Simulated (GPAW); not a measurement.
Runs of GPAW 26.7.0 on Nb2AlC. It takes space group P6_3/mmc (No. 194, hexagonal). The conventional cell has a = 3.123 Å, b = 3.123 Å, c = 13.938 Å, α = 90.00°, β = 90.00°, γ = 120.00°. Nb (site symmetry 3m) is surrounded by 3 C at 2.19 Å. Al (site symmetry -6m2) is surrounded by 6 Nb at 2.87 Å and 6 Al at 3.12 Å. C (site symmetry -3m) is surrounded by 6 Nb at 2.19 Å. The cell is a database's computed one.

```csv
task,level,potentials or basis,k mesh,cutoff (eV),maxiter,band path,band points,convergence,gap on the mesh (eV),pressure (GPa),largest force (eV/Å)
single point,PBEsol,"PAW data sets generated in the run's folder for this functional, pw",10 × 10 × 2,800,150,-,-,-,none,(b),0.81
band structure,LDA,"the program's PAW data sets (release 1.2.1) made for this functional, pw",7 × 7 × 2,800,150,"GMKGALHA,LM,KH",100,-,-,-10.6,0.64
band structure,PBEsol,"PAW data sets generated in the run's folder for this functional, pw",7 × 7 × 2,800,150,"GMKGALHA,LM,KH",100,-,-,-6.7,(a)
single point,LDA,"the program's PAW data sets (release 1.2.1) made for this functional, pw",8 × 8 × 2,600,120,-,-,default,none,-10.6,0.95
```

Alike in all rows: no spin polarisation; cell as given; smearing fermi-dirac 0.05 eV.

Question: Estimate the missing entries.

Answer: (a) 0.46; (b) -6.8.

Caveats: the cutoff is short for stress and forces, so pressures can be off by a GPa or more (some runs).

A k mesh can miss the band edges, and the runs leave out spin-orbit coupling on Nb.

A gap of «none» marks a metal or a gap under the smearing width.

Not every run made on this cell is shown here.

Wall times with 8 atoms in the input: LDA single point, 44 s; PBEsol single point, 3.5 min; PBEsol band structure, 11 min; LDA band structure, 11 min. They ran on one thread of AMD EPYC 9R45 (Zen 5) or Arm Neoverse V2. Each time covers all that its run computed. The hosts were shared, so the times are rough.
